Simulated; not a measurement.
# Al2Ru: elastic constants, part 2 of 3

This session takes Al2Ru and sets out to relax the cell, relax to small forces and stress and get the elastic tensor.

DFT PBE, scalar-relativistic, plane waves, PAW. Earlier steps stand in the parts before.

## Step 4: Tight relaxation for the response runs, with the smearing for a metal

The response runs start from a cell at rest, found with their own mesh and filling of the bands.

Input file input.yaml:

```yaml
crystal:
  lattice:
    - [-1.5748566847, 1.5748566847, 4.2372367783]
    - [1.5748566847, -1.5748566847, 4.2372367783]
    - [1.5748566847, 1.5748566847, -4.2372367783]
  atoms:
    - { symbol: Al, position: [0.6593576076, 0.6593576076, 0.0] }
    - { symbol: Al, position: [0.3406423924, 0.3406423924, 0.0] }
    - { symbol: Ru, position: [0.0, 0.0, 0.0] }
basis:
  ecutwfc: 420
kpoints:
  mp_grid: { grid: [18, 18, 18] }
hamiltonian:
  xc: pbe
scf:
  occupations: { method: fermi_dirac, width: 0.15 }
output:
  forces: true
  stress: true
  eigenvalues: true
relax:
  adjacent_minimum: "off"
  f_tol: 0.001
  max_steps: 60
  cell: { stress_tol: 0.01 }
```

Command:

```sh
$ dft run input.yaml --threads 1 --pin off --max-ram 2560MiB --backend cpu --events-out ev --progress --plain --runs-dir out
```

What it wrote:

```text
Warning: RAYON_NUM_THREADS=1 ignored (pool sized by the plan → 1); use --threads N
basis.fft_grid_basis auto: the FFT boxes are laid along the combinations [[1, 0, 1], [0, 1, 1], [0, 0, 1]] of the cell's own vectors, 3.150, 3.150 and 4.787 Å long. The dense box has 24×24×32 points. Along the cell's own vectors, as sized, it would have 32×32×32, 1.78 times as many. Of the 16 symmetry operations that the crystal satisfies within crystal.symmetry.tolerance (time reversal apart; of a slab, those that keep its plane) the dense box along the cell's own vectors carries 16, and the one as laid loses 12 of those. basis.fft_grid_basis: typed keeps the cell's own vectors: state it where this run's energies or levels are differenced outside the engine with another run's, or held beside a run that keeps those vectors.
Engine: dft, aarch64-unknown-linux-gnu
Pseudopotentials: kind: paw
Pseudopotential: Al, paw, valence charge 3, recommended cutoff 420 eV (normal), Al.paw
Pseudopotential: Ru, paw, valence charge 16, recommended cutoff 420 eV (normal), Ru.paw
Functional definition: PBE
  parameter kappa = 0.804
  parameter beta = 0.06672455060314922
  exchange = pbe_x(kappa = kappa, mu = beta*pi^2/3)
  correlation = pbe_c(beta = beta)
Crystal: 3 atoms, lattice volume = 42.036 Å³
Basis set: ecut = 420 eV, 795 PW (Γ), FFT grids on a1+a3, a2+a3, a3, exchange–correlation on 48×48×64 points (8 copies of the dense FFT grid, shifted against one another)
Bands: 15, of which v1, the nominal top of the filled ones, is band 11 counted from 1 (10 counted from 0)
Symmetry: 16 space group operations
Space group: I4/mmm (ITA 139), of the structure as read, at distance tolerance 3.5e-5 Å
k-points: 480 of 5832
Non-local potential: Al, projectors of the file, l = 0: 2, l = 1: 2, l = 2: 1
Non-local potential: Ru, projectors of the file, l = 0: 3, l = 1: 2, l = 2: 2, l = 3: 1
PAW form: soft (Blöchl's): semilocal exchange-correlation on the pseudo side does not see the compensation charge
PAW one-centre angular grid: Al, 110 points (default); XC on 64 Gauss nodes
PAW one-centre angular grid: Ru, 590 points (default); XC on 64 Gauss nodes
Initial density: superposition of atomic densities (neutral atoms: chi_scale 0, normalization atom), corrected by the library's trained network
Initial wavefunctions: pseudopotential atomic-orbital guess
Functional: x = pbe(κ = 0.804, μ = 0.2195149727645171), c = pbe(β = 0.06672455060314922)
SCF iter   1: F=—  HF=-6955.696982 eV  |F-HF|=—  |Δ(HF+E_count)|=         —  Δρ=3.75e-3  dr2=7.78e-3  ethr=1.77e-3  ⟨swp⟩=5.1  Hψ=37727  notcnv=0
preconditioner: auto → Kerker (q_TF=auto, 2.449 Å⁻¹)  [metal: Δε(μ)=0.045 eV  Ē_g=7.165 eV  σ=0.150 eV  W_gap=0.07  n_scr=10 (ndim 8)  ℏωp=21.4 eV  f_vac=0.000  D(μ)=0.45/eV (n_scr^D=0)]
SCF iter   2: F=—  HF=-6955.696202 eV  |F-HF|=—  |Δ(HF+E_count)|=   7.80e-4  Δρ=2.01e-3  dr2=2.55e-3  ethr=3.54e-5  ⟨swp⟩=1.3  Hψ=11223  notcnv=0
SCF iter   3: F=—  HF=-6955.695715 eV  |F-HF|=—  |Δ(HF+E_count)|=   4.88e-4  Δρ=3.48e-4  dr2=6.51e-5  ethr=1.16e-5  ⟨swp⟩=2.2  Hψ=10872  notcnv=0
SCF iter   4: F=—  HF=-6955.695698 eV  |F-HF|=—  |Δ(HF+E_count)|=   1.65e-5  Δρ=6.15e-5  dr2=1.32e-6  ethr=2.96e-7  ⟨swp⟩=2.5  Hψ=10745  notcnv=0
iter 5 did not close the SCF: its close was put off for the readings that it lacked (scf_convergence_deferred on its scf_iter line)
SCF iter   5: F=-6955.695698 eV  HF=-6955.695698 eV  |F-HF|=4.93e-8  |Δ(HF+E_count)|=   2.50e-7  Δρ=1.66e-5  dr2=8.94e-8  ethr=6.01e-9  ⟨swp⟩=2.1  Hψ=10909  notcnv=0
SCF iter   6: F=-6955.695698 eV  HF=-6955.695698 eV  |F-HF|=4.33e-10  |Δ(HF+E_count)|=   6.22e-9  Δρ=2.77e-6  dr2=2.17e-9  ethr=4.06e-10  ⟨swp⟩=2.1  Hψ=26659  notcnv=0
SCF 1 converged in 6 iterations: F = -6955.695698 eV  dr2 = 2.17e-9
relax step   1: F+E_penalty+E_count = -6955.69569774 eV  Δ(F+E_penalty+E_count) = +0.000e0 eV  max|allowed force component| = 3.810e-2 eV/Å  Δτ_max = 0.0000 Å  P = +0.160 GPa  Ω = 42.036 Å³  (6 SCF iters, dr2 threshold 1.00e-7 eV, accepted)
Crystal: 3 atoms, lattice volume = 42.106 Å³
Initial density: handed on by an earlier stage of this run
Initial wavefunctions: those handed on with the density
iter 1 solved again at ethr=1.29e-7 eV; its pass at ethr=3.10e-3 eV (dr2=2.84e-5 eV) is discarded
SCF iter   1: F=—  HF=-6955.695832 eV  |F-HF|=—  |Δ(HF+E_count)|=         —  Δρ=4.25e-4  dr2=3.98e-5  ethr=1.29e-7  ⟨swp⟩=2.8  Hψ=42621  notcnv=0
preconditioner: auto → Kerker (q_TF=auto, 2.449 Å⁻¹)  [metal: Δε(μ)=0.022 eV  Ē_g=7.165 eV  σ=0.150 eV  W_gap=0.04  n_scr=10 (ndim 8)  ℏωp=21.4 eV  f_vac=0.000  D(μ)=0.51/eV (n_scr^D=0)]
SCF iter   2: F=—  HF=-6955.695825 eV  |F-HF|=—  |Δ(HF+E_count)|=   6.78e-6  Δρ=2.03e-4  dr2=1.01e-5  ethr=1.29e-7  ⟨swp⟩=1.2  Hψ=8058  notcnv=0
SCF iter   3: F=—  HF=-6955.695823 eV  |F-HF|=—  |Δ(HF+E_count)|=   2.44e-6  Δρ=3.20e-5  dr2=3.85e-7  ethr=4.61e-8  ⟨swp⟩=1.8  Hψ=9533  notcnv=0
iter 4 did not close the SCF: its close was put off for the readings that it lacked (scf_convergence_deferred on its scf_iter line)
SCF iter   4: F=-6955.695823 eV  HF=-6955.695823 eV  |F-HF|=4.95e-9  |Δ(HF+E_count)|=   9.00e-8  Δρ=5.50e-6  dr2=9.37e-9  ethr=1.75e-9  ⟨swp⟩=2.1  Hψ=10608  notcnv=0
iter 5 did not close the SCF: its close was put off for the readings that it lacked (scf_convergence_deferred on its scf_iter line)
SCF iter   5: F=-6955.695823 eV  HF=-6955.695823 eV  |F-HF|=1.09e-11  |Δ(HF+E_count)|=   1.12e-9  Δρ=1.11e-6  dr2=2.53e-10  ethr=4.26e-11  ⟨swp⟩=2.3  Hψ=12254  notcnv=0
SCF iter   6: F=-6955.695823 eV  HF=-6955.695823 eV  |F-HF|=0.00e0  |Δ(HF+E_count)|=  2.18e-11  Δρ=1.56e-7  dr2=5.44e-12  ethr=1.15e-12  ⟨swp⟩=1.0  Hψ=16634  notcnv=0
SCF 2 converged in 6 iterations: F = -6955.695823 eV  dr2 = 5.44e-12
relax step   2: F+E_penalty+E_count = -6955.69582282 eV  Δ(F+E_penalty+E_count) = -1.251e-4 eV  max|allowed force component| = 2.755e-2 eV/Å  Δτ_max = 0.0022 Å  P = -0.041 GPa  Ω = 42.106 Å³  energy of the carried Pulay correction = -2.974e-5 eV  (6 SCF iters, dr2 threshold 3.00e-7 eV, accepted)
Crystal: 3 atoms, lattice volume = 42.087 Å³
iter 1 solved again at ethr=2.14e-8 eV; its pass at ethr=3.10e-3 eV (dr2=4.71e-6 eV) is discarded
SCF iter   1: F=—  HF=-6955.695893 eV  |F-HF|=—  |Δ(HF+E_count)|=         —  Δρ=1.46e-4  dr2=5.31e-6  ethr=2.14e-8  ⟨swp⟩=2.0  Hψ=41187  notcnv=0
preconditioner: auto → Kerker (q_TF=auto, 2.449 Å⁻¹)  [metal: Δε(μ)=0.026 eV  Ē_g=7.166 eV  σ=0.150 eV  W_gap=0.04  n_scr=10 (ndim 8)  ℏωp=21.4 eV  f_vac=0.000  D(μ)=0.50/eV (n_scr^D=0)]
SCF iter   2: F=—  HF=-6955.695893 eV  |F-HF|=—  |Δ(HF+E_count)|=   6.95e-7  Δρ=6.73e-5  dr2=1.26e-6  ethr=2.14e-8  ⟨swp⟩=1.0  Hψ=7202  notcnv=0
SCF iter   3: F=—  HF=-6955.695893 eV  |F-HF|=—  |Δ(HF+E_count)|=   2.95e-7  Δρ=1.20e-5  dr2=7.29e-8  ethr=5.72e-9  ⟨swp⟩=1.0  Hψ=7216  notcnv=0
iter 4 did not close the SCF: its close was put off for the readings that it lacked (scf_convergence_deferred on its scf_iter line)
SCF iter   4: F=-6955.695893 eV  HF=-6955.695893 eV  |F-HF|=2.35e-9  |Δ(HF+E_count)|=   1.64e-8  Δρ=3.38e-6  dr2=3.74e-9  ethr=3.31e-10  ⟨swp⟩=2.1  Hψ=8962  notcnv=0
iter 5 did not close the SCF: its close was put off for the readings that it lacked (scf_convergence_deferred on its scf_iter line)
SCF iter   5: F=-6955.695893 eV  HF=-6955.695893 eV  |F-HF|=4.91e-11  |Δ(HF+E_count)|=   1.00e-9  Δρ=8.03e-7  dr2=1.44e-10  ethr=1.70e-11  ⟨swp⟩=2.1  Hψ=11967  notcnv=0
SCF iter   6: F=-6955.695893 eV  HF=-6955.695893 eV  |F-HF|=0.00e0  |Δ(HF+E_count)|=  1.64e-11  Δρ=1.37e-7  dr2=6.41e-12  ethr=1.00e-12  ⟨swp⟩=1.0  Hψ=20433  notcnv=0
SCF 3 converged in 6 iterations: F = -6955.695893 eV  dr2 = 6.41e-12
relax step   3: F+E_penalty+E_count = -6955.69589318 eV  Δ(F+E_penalty+E_count) = -7.036e-5 eV  max|allowed force component| = 1.791e-3 eV/Å  Δτ_max = 0.0009 Å  P = +0.003 GPa  Ω = 42.087 Å³  energy of the carried Pulay correction = -2.174e-5 eV  (6 SCF iters, dr2 threshold 7.25e-8 eV, accepted)
iter 1 solved again at ethr=7.11e-10 eV; its pass at ethr=3.10e-3 eV (dr2=1.56e-7 eV) is discarded
SCF iter   1: F=—  HF=-6955.695892 eV  |F-HF|=—  |Δ(HF+E_count)|=         —  Δρ=1.23e-5  dr2=1.64e-7  ethr=7.11e-10  ⟨swp⟩=2.0  Hψ=40671  notcnv=0
preconditioner: auto → Kerker (q_TF=auto, 2.449 Å⁻¹)  [metal: Δε(μ)=0.027 eV  Ē_g=7.166 eV  σ=0.150 eV  W_gap=0.04  n_scr=10 (ndim 8)  ℏωp=21.4 eV  f_vac=0.000  D(μ)=0.50/eV (n_scr^D=0)]
SCF iter   2: F=—  HF=-6955.695893 eV  |F-HF|=—  |Δ(HF+E_count)|=   1.54e-6  Δρ=6.03e-6  dr2=4.86e-8  ethr=7.11e-10  ⟨swp⟩=2.0  Hψ=10200  notcnv=0
SCF iter   3: F=—  HF=-6955.695893 eV  |F-HF|=—  |Δ(HF+E_count)|=   1.07e-8  Δρ=1.41e-6  dr2=2.51e-9  ethr=2.21e-10  ⟨swp⟩=1.4  Hψ=8399  notcnv=0
iter 4 did not close the SCF: its close was put off for the readings that it lacked (scf_convergence_deferred on its scf_iter line)
SCF iter   4: F=-6955.695893 eV  HF=-6955.695893 eV  |F-HF|=3.18e-11  |Δ(HF+E_count)|=  7.30e-10  Δρ=3.43e-7  dr2=6.48e-11  ethr=1.14e-11  ⟨swp⟩=2.2  Hψ=9644  notcnv=0
iter 5 did not close the SCF: its close was put off for the readings that it lacked (scf_convergence_deferred on its scf_iter line)
SCF iter   5: F=-6955.695893 eV  HF=-6955.695893 eV  |F-HF|=9.09e-13  |Δ(HF+E_count)|=  1.73e-11  Δρ=6.85e-8  dr2=1.26e-12  ethr=1.00e-12  ⟨swp⟩=1.4  Hψ=8145  notcnv=0
SCF iter   6: F=-6955.695893 eV  HF=-6955.695893 eV  |F-HF|=9.09e-13  |Δ(HF+E_count)|=  1.82e-12  Δρ=1.96e-8  dr2=1.48e-13  ethr=1.00e-12  ⟨swp⟩=1.9  Hψ=20551  notcnv=0
SCF 4 converged in 6 iterations: F = -6955.695893 eV  dr2 = 1.48e-13
relax step   4: F+E_penalty+E_count = -6955.69589344 eV  Δ(F+E_penalty+E_count) = -2.598e-7 eV  max|allowed force component| = 7.129e-4 eV/Å  Δτ_max = 0.0001 Å  P = +0.001 GPa  Ω = 42.087 Å³  energy of the carried Pulay correction = -2.176e-5 eV  (6 SCF iters, dr2 threshold 2.01e-10 eV, accepted)
Initial wavefunctions: pseudopotential atomic-orbital guess (no wavefunctions were taken with the density)
iter 1 solved again at ethr=5.00e-8 eV; its pass at ethr=3.10e-3 eV (dr2=1.10e-5 eV) is discarded
SCF iter   1: F=—  HF=-6955.695912 eV  |F-HF|=—  |Δ(HF+E_count)|=         —  Δρ=5.61e-6  dr2=1.75e-9  ethr=5.00e-8  ⟨swp⟩=3.0  Hψ=58476  notcnv=0
eigensolver tolerance schedule: the retry pair's looser diagonalisation over-reported the residual by 6297.52 of it (diagonalisation noise at 0.11 of the residual, at the tolerance the schedule requests for it); recorded, not acted on — ethr = c·dr2/N_el stays at c = 1.0e-1
SCF iter   2: F=—  HF=-6955.695913 eV  |F-HF|=—  |Δ(HF+E_count)|=   1.10e-6  Δρ=2.89e-6  dr2=3.69e-10  ethr=7.94e-12  ⟨swp⟩=2.9  Hψ=14729  notcnv=0
SCF iter   3: F=—  HF=-6955.695913 eV  |F-HF|=—  |Δ(HF+E_count)|=   2.53e-9  Δρ=1.23e-6  dr2=7.66e-11  ethr=1.68e-12  ⟨swp⟩=1.0  Hψ=7256  notcnv=0
SCF iter   4: F=—  HF=-6955.695913 eV  |F-HF|=—  |Δ(HF+E_count)|=  5.73e-10  Δρ=1.49e-7  dr2=5.59e-12  ethr=1.00e-12  ⟨swp⟩=1.0  Hψ=7200  notcnv=0
SCF iter   5: F=—  HF=-6955.695913 eV  |F-HF|=—  |Δ(HF+E_count)|=    0.00e0  Δρ=6.43e-8  dr2=1.37e-12  ethr=1.00e-12  ⟨swp⟩=1.0  Hψ=7200  notcnv=0
iter 6 did not close the SCF: its close was put off for the readings that it lacked (scf_convergence_deferred on its scf_iter line)
SCF iter   6: F=-6955.695913 eV  HF=-6955.695913 eV  |F-HF|=1.82e-12  |Δ(HF+E_count)|=  1.82e-12  Δρ=2.64e-8  dr2=2.03e-13  ethr=1.00e-12  ⟨swp⟩=1.0  Hψ=7200  notcnv=0
iter 7 did not close the SCF: its close was put off for the readings that it lacked (scf_convergence_deferred on its scf_iter line)
SCF iter   7: F=-6955.695913 eV  HF=-6955.695913 eV  |F-HF|=1.82e-12  |Δ(HF+E_count)|=  3.64e-12  Δρ=9.43e-9  dr2=2.46e-14  ethr=1.00e-12  ⟨swp⟩=1.0  Hψ=7200  notcnv=0
iter 8 did not close the SCF: its close was put off for the readings that it lacked (scf_convergence_deferred on its scf_iter line)
SCF iter   8: F=-6955.695913 eV  HF=-6955.695913 eV  |F-HF|=1.82e-12  |Δ(HF+E_count)|=  1.82e-12  Δρ=2.15e-9  dr2=1.17e-15  ethr=1.00e-12  ⟨swp⟩=1.0  Hψ=7200  notcnv=0
iter 9 did not close the SCF: its close was put off for the readings that it lacked (scf_convergence_deferred on its scf_iter line)
SCF iter   9: F=-6955.695913 eV  HF=-6955.695913 eV  |F-HF|=1.82e-12  |Δ(HF+E_count)|=  1.82e-12  Δρ=4.62e-10  dr2=6.44e-17  ethr=1.00e-12  ⟨swp⟩=1.0  Hψ=7200  notcnv=0
SCF iter  10: F=-6955.695913 eV  HF=-6955.695913 eV  |F-HF|=9.09e-13  |Δ(HF+E_count)|=  2.73e-12  Δρ=8.70e-11  dr2=2.25e-18  ethr=1.00e-12  ⟨swp⟩=2.0  Hψ=16795  notcnv=0
SCF 5 converged in 10 iterations: F = -6955.695913 eV  dr2 = 2.25e-18
relax step   5: F+E_penalty+E_count = -6955.69591309 eV  Δ(F+E_penalty+E_count) = -1.966e-5 eV  max|allowed force component| = 6.875e-4 eV/Å  Δτ_max = 0.0000 Å  P = +0.001 GPa  Ω = 42.087 Å³  stress off target by 1.83e-3 GPa  SCF on the basis re-selected at this cell (its energy is not comparable with the rows above)  (10 SCF iters)
basis re-selected at this cell: Δ(F+E_penalty+E_count) = -1.966e-5 eV, ΔP = +0.000 GPa vs the last step (what re-selecting the basis moved, of the pressure what is left beyond the Pulay correction that the steps carried, after the strain that the cell walked since its last selection, with what the two solves' SCF thresholds leave and, on support functions, any second-order correction that the steps lacked; it is no measure of the basis error at this ecutwfc). This SCF's stress stands 1.83e-3 GPa from its target on what of the cell is left free (relax.cell.stress_tol is 1.00e-2 GPa) and its largest allowed force component is 6.88e-4 eV/Å (relax.f_tol is 1.00e-3 eV/Å): within both
SCF converged after 10 iterations
Free energy (F): -6955.695913 eV
Harris-Foulkes:  -6955.695913 eV  (|F-HF|=9.09e-13)
Internal energy: -6955.652637 eV  (E = F + TS)
E sigma→0 (E₀):  -6955.674275 eV
Entropy (-TS):   -0.043276 eV (-14.425 meV/atom)
Fermi energy:    13.626308 eV
--- Per-component energies (eV) ---
  E_band       = -150.985892
  E_kinetic    = 565.282349
  E_local      = -2160.435706  (includes V_loc(G=0)·N_el)
  E_nonlocal   = 363.907569
  E_hartree    = 805.175309
  E_xc         = -272.321055
  E_vxc        = -300.159411  (∫ρ·V_xc dr)
  E_paw        = -4396.246285  (= ΣΔE_a)
  E_vpaw       = -229.931134  (= ΣTr[D̂ρ^β])
  E_aug_tail   = -0.000178  (compensation charges beyond the density's cutoff)
  E_ewald      = -1861.014641
  E_smearing   = -0.043276  (= −TS)
  E_closure    = 0.000000  (closes the sum)
  Σ components = -6955.695913   (vs F -6955.695913, Δ=0.00e0)
--- Forces (eV/Å), atoms counted from 1 ---
  atom   1  Al    -0.00000000     0.00000000     0.00068753
  atom   2  Al     0.00000000     0.00000000    -0.00068753
  atom   3  Ru    -0.00000000     0.00000000     0.00000000
  max |Σ_I F_I| component: 1.04e-17 eV/Å
--- Stress (GPa, compression-positive) ---
        0.001828      -0.000000       0.000000
       -0.000000       0.001828       0.000000
        0.000000       0.000000      -0.000408
  P = ⅓ Tr σ = 0.0011 GPa (0.011 kbar)
--- Band table (eV; the first three rows and the last of 480) ---
  k-point 0: bands = ["-58.8225", "-28.8427", "-28.8427", "-28.7701", "2.9655", "8.4647", "10.0782", "11.7686", "11.7686", "11.8396", "12.7692", "16.1209", "18.3790", "19.6894", "19.6894"]
  k-point 1: bands = ["-58.8220", "-28.8461", "-28.8458", "-28.7694", "3.0647", "8.5505", "10.1200", "11.2588", "11.6374", "12.4255", "12.6427", "16.0992", "17.9554", "19.0842", "19.5078"]
  k-point 2: bands = ["-58.8207", "-28.8557", "-28.8549", "-28.7674", "3.3591", "8.7969", "10.2466", "10.8159", "11.2824", "12.2802", "13.0721", "16.0543", "17.3774", "18.1204", "19.1509"]
  k-point 479: bands = ["-58.8224", "-28.8428", "-28.8428", "-28.7723", "4.7748", "5.4486", "9.9153", "11.2244", "12.2115", "12.2115", "12.7951", "16.7393", "16.7393", "19.9563", "20.2420"]
--- Relaxed structure (4 steps of the walk, 4 accepted, 1 SCFs on fresh bases) ---
  F+E_penalty+E_count = -6955.69591309 eV   max|allowed force component| = 6.875e-4 eV/Å   (the final SCF, on the basis selected at the relaxed cell)
  cell:  # Å, volume = 42.0870 Å³
    - [-1.5768817813241818, 1.5768817813241818, 4.231453334006105]
    - [1.5768817813241818, -1.5768817813241818, 4.231453334006105]
    - [1.5768817813241818, 1.5768817813241818, -4.231453334006105]
  atoms:
    - { symbol: Al, position: [0.6592209203354449, 0.6592209203354449, -8.280214188255469e-36] }
    - { symbol: Al, position: [0.3407790796645552, 0.3407790796645552, -3.980872205892053e-36] }
    - { symbol: Ru, position: [-1.7058320932767433e-20, -1.705832093276744e-20, 1.2261086394147523e-35] }
```

Run time: 2.2 min. Hardware: 1 thread of Arm Neoverse N1, shared host; peak memory 0.6 GiB.

Step by step:

| step | energy from step 1 (eV/cell) | largest force component (eV/Å) | pressure (GPa) | volume (Å³) |
| --- | --- | --- | --- | --- |
| 1 | 0.0000 | 0.0381 | 0.16 | 42.04 |
| 2 | -0.0001 | 0.0276 | -0.04 | 42.11 |
| 3 | -0.0002 | 0.0018 | 0.00 | 42.09 |
| 4 | -0.0002 | 0.0007 | 0.00 | 42.09 |
| 5 | -0.0002 | 0.0007 | 0.00 | 42.09 |

Step 1 is the start. Step 5 repeats the geometry before it on a plane-wave basis chosen anew for that cell, so its energy need not be comparable with the rows above.

Lengths and angles in the start's conventional setting:

|  | before | after | change |
| --- | --- | --- | --- |
| a (Å) | 3.150 | 3.154 | +0.1 % |
| b (Å) | 3.150 | 3.154 | +0.1 % |
| c (Å) | 8.474 | 8.463 | -0.1 % |
| volume (Å³/atom) | 14.01 | 14.03 | +0.1 % |
| shortest distance (Å) | 2.605 | 2.606 | 0.0 % |
| space group (0.01 Å) | I4/mmm | I4/mmm | same |

Forces and stress were held to the start's 16 operations: a distortion of lower symmetry was not tested.

(Continued in part 3 of 3.)
